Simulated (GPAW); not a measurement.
The system is ZnO (zincite).

```
Zn O
1.0
     3.24931    0.00000    0.00000
    -1.62465    2.81398    0.00000
     0.00000    0.00000    5.20571
Zn O
2 2
Direct
  0.66667 0.33333 0.00000
  0.33333 0.66667 0.50000
  0.33333 0.66667 0.87901
  0.66667 0.33333 0.37901
```

- Program: GPAW 26.7.0
- Task: relaxation of cell and atoms
- Functional: BLYP
- Dispersion: D3
- Potentials or basis: PAW data sets generated in the run's folder for this functional
- Cutoff: 800 eV
- Basis: pw
- k mesh: 6 × 6 × 3
- Occupations: fermi-dirac, width 0.05 eV
- Spin: no spin polarisation

At the start: pressure 4.1 GPa; volume 11.90 Å³/atom.

Problem. How do energy, volume and symmetry change on relaxing?

Solution. Over 11 steps the energy falls by 5.8 meV/atom and the volume is 12.27 Å³/atom (+3.1 %); space group P6_3mc (No. 186, to 0.05 Å).

Step by step:
| step | energy change (eV) | largest force (eV/Å) | pressure (GPa) | volume (Å³) |
| --- | --- | --- | --- | --- |
| 1 | 0.0000 | 0.0385 | 4.12 | 47.60 |
| 2 | -0.0042 | 0.0251 | 3.66 | 47.75 |
| 3 | -0.0216 | 0.0490 | 0.27 | 49.02 |
| 4 | -0.0219 | 0.0458 | 0.02 | 49.12 |
| 5 | -0.0223 | 0.0322 | -0.19 | 49.21 |
| 6 | -0.0225 | 0.0092 | -0.28 | 49.24 |
| 7 | -0.0227 | 0.0082 | -0.22 | 49.21 |
| 8 | -0.0228 | 0.0161 | -0.11 | 49.17 |
| 9 | -0.0229 | 0.0204 | 0.04 | 49.11 |
| 10 | -0.0230 | 0.0164 | 0.13 | 49.07 |
| 11 | -0.0231 | 0.0068 | 0.11 | 49.07 |

Final structure:
```xyz
4
Lattice="3.2675 0.0000 0.0000 -1.6338 2.8298 0.0000 0.0000 0.0000 5.3072" Properties=species:S:1:pos:R:3 pbc="T T T"
Zn    1.6338    0.9433    0.0063
Zn    0.0000    1.8865    2.6599
O     0.0000    1.8865    4.6592
O     1.6338    0.9433    2.0054
```

Caveat: the k mesh is coarse; the real-space grid changes only in steps as the cell moves.

Cost: the BLYP+D3 cell relaxation behind this (4 atoms in its input) took 3 min on one thread of Arm Neoverse V2. The host was shared with other jobs, which can slow a run.
